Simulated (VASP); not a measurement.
Crystal: ZrGeTe.

```
Te Zr Ge
1.0
     3.86600    0.00000    0.00000
     0.00000    3.86600    0.00000
     0.00000    0.00000    8.59900
Te Zr Ge
2 2 2
Cartesian
  1.9330 0.0000 3.1988
  0.0000 1.9330 5.4002
  1.9330 0.0000 6.4578
  0.0000 1.9330 2.1412
  1.9330 1.9330 0.0000
  0.0000 0.0000 0.0000
```

| Item | Value |
| --- | --- |
| Program | VASP 6.6.1 |
| Task | single point |
| Functional | PBE |
| Potentials or basis | VASP PAW PBE potentials, release 64 (Te, Zr_sv, Ge_d) |
| Cutoff | 520 eV |
| k mesh | 7 × 7 × 3 |
| Occupations | fermi-dirac, width 0.05 eV |
| Spin | no spin polarisation |

On this cell: pressure 2.9 GPa; largest force 0.488 eV/Å; band gap on the k mesh none (metal or under the smearing width).

The same run follows on a disturbed copy (atoms moved at random, drawn with an rms of 0.05 Å):

```
CELL_PARAMETERS angstrom
3.86600 0.00000 0.00000
0.00000 3.86600 0.00000
0.00000 0.00000 8.59900
ATOMIC_POSITIONS crystal
Te 0.50366 0.00330 0.37231
Te 0.99135 0.50840 0.62593
Zr 0.50710 0.00030 0.74875
Zr 0.99476 0.48942 0.24500
Ge 0.50008 0.49938 0.99239
Ge 0.99479 0.99564 0.00066
```

Q: What does the disturbed cell give?

A: The energy (extrapolated to zero smearing) moves by +5.8 meV/atom; pressure 3.0 GPa; largest force 0.748 eV/Å; band gap on the k mesh none (metal or under the smearing width).

Forces on the atoms (eV/Å):
```
Te  -0.296 -0.286  0.292
Te   0.480 -0.251 -0.517
Zr  -0.507  0.180  0.195
Zr   0.271  0.399 -0.080
Ge  -0.097 -0.008  0.322
Ge   0.149 -0.034 -0.212
```

Stress tensor (GPa, compression positive):
```
 2.63 -0.02 -0.20
-0.02  3.20  0.01
-0.20  0.01  3.18
```

Timing: of two timed runs behind this (PBE single point; inputs of 6 atoms), the shorter took 2.8 min of wall time and the longer 12 min, on one MPI rank of Intel Xeon Platinum 8375C (Ice Lake). Launch command: `mpirun -np 1 vasp_std > vasp.out`. The hosts were shared, so the times are rough.
